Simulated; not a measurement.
CrTe2: computed properties

Level of theory: DFT PBEsol, scalar-relativistic, plane waves, PAW.

Cutoff 420 eV; k points 12×12×8 on the computed 3-atom cell (Γ-centred); Gaussian smearing, width 0.10 eV; collinear spin from starting moments 2.82 -0.14 -0.14 μB.

The structure is relaxed at this level of theory with its symmetry kept. Whether it is the stable form of this composition wasn't checked.

```cif
data_structure
_symmetry_space_group_name_H-M 'P-3m1'
_symmetry_Int_Tables_number 164
_cell_length_a 3.7484
_cell_length_b 3.7484
_cell_length_c 5.9855
_cell_angle_alpha 90.000
_cell_angle_beta 90.000
_cell_angle_gamma 120.000
_cell_volume 72.83
loop_
_atom_site_label
_atom_site_type_symbol
_atom_site_symmetry_multiplicity
_atom_site_Wyckoff_symbol
_atom_site_fract_x
_atom_site_fract_y
_atom_site_fract_z
_atom_site_occupancy
Cr1 Cr 1 b 0.00000 0.00000 0.50000 1
Te1 Te 2 d 0.33333 0.66667 0.24264 1
```

* Space group: P-3m1 (No. 164)
* Volume per atom: 24.28 Å³
* Formation energy from the elements' standard states (uncorrected): -0.148 eV/atom
* Kohn–Sham band gap: none (metal)
* Density of states at the Fermi level: 1.49 states/eV per cell
* Löwdin character within 0.5 eV of the Fermi level: Te 5p 51 %, Cr 3d 44 %
* Bulk modulus: 42 GPa
* Its pressure derivative: 7.9
* Bader charges (e): Cr (1 in the cell) 0.75, Te (2 in the cell) -0.37
* Total moment: 2.38 μB per cell
* Site moments (μB; atoms counted from 1 over the whole cell): Cr (atom 1) 2.56, Te (atom 2) -0.12, Te (atom 3) -0.12

Spin-orbit coupling is left out, which matters for the bands of heavy elements.

Only this magnetic start was tried.

Run times: 8 of the runs behind this (inputs of 2 to 3 atoms) needed 3.1 s to 3.2 min of wall time each (median 2.3 min), on 1 to 4 threads of Arm Neoverse V1 (where recorded). Of these: PBEsol cell relaxation, 1.7 min on one thread; PBEsol fixed-volume relaxation (4 runs), 2.7 to 3.2 min each on one thread. The times give a sense of scale, and aren't a controlled comparison. Some hosts were shared with other jobs. The program was a development build.
